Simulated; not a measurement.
**Which way does ZrO2 + HfS2 ⇌ ZrS2 + HfO2 run?**

Plane-wave DFT with scalar-relativistic PAW potentials, cutoff 420 eV, Γ-centred meshes chosen by cell and gap, Gaussian smearing with energies taken to zero width. Every cell was relaxed (cell and atoms) in a run of its own, within the symmetry of its start. Functional: PBE.

Total energies hold large constants for each element; a whole number of eV per atom of each element is taken off below, which cancels in a balanced reaction.

| compound | lowest structure computed | structures tried | V (Å³/atom) | gap on mesh (eV) | E (eV per formula unit, common shift removed) |
| --- | --- | --- | --- | --- | --- |
| ZrO2 | P2_1/c | 12 | 12.02 | 3.65 | -10.0339 |
| HfS2 | P-3m1 | 7 | 26.39 | 1.25 | -5.2130 |
| ZrS2 | P-3m1 | 6 | 26.49 | 1.14 | -4.6537 |
| HfO2 | I4_1/amd | 11 | 14.33 | 4.43 | -10.6928 |

Task: Work out the reaction energy at 0 K.

Result: ΔE = E(ZrS2) + E(HfO2) − E(ZrO2) − E(HfS2) = -0.100 eV, or -9.6 kJ per mole of reaction (-16.6 meV/atom). The right side is lower: Zr takes S and Hf takes O. All four are computed as solids; where they are solids at ordinary conditions entropy changes little. A lower structure that wasn't tried would shift the value, and mixed crystals may lie lower than either side. This functional puts HfO2 lowest in I4_1/amd, which isn't its usual phase at room temperature.

Spin-orbit coupling is left out, which matters for the bands of heavy elements. Each cell of HfS2, ZrS2 holds layers, and where no dispersion correction was added their binding is poorly described.

Timing: 4 timed runs behind this (PBE cell relaxation; inputs of 3 to 12 atoms) took 1.4 s to 2 min of wall time each, on 1 to 8 threads of various Intel Xeon processors. Launch command of the longest: `dft run input.yaml --threads 1 --pin off --max-ram 2560MiB --backend cpu --events-out ev --progress --plain --runs-dir out`. The hosts were shared with other jobs. The program was a development build.
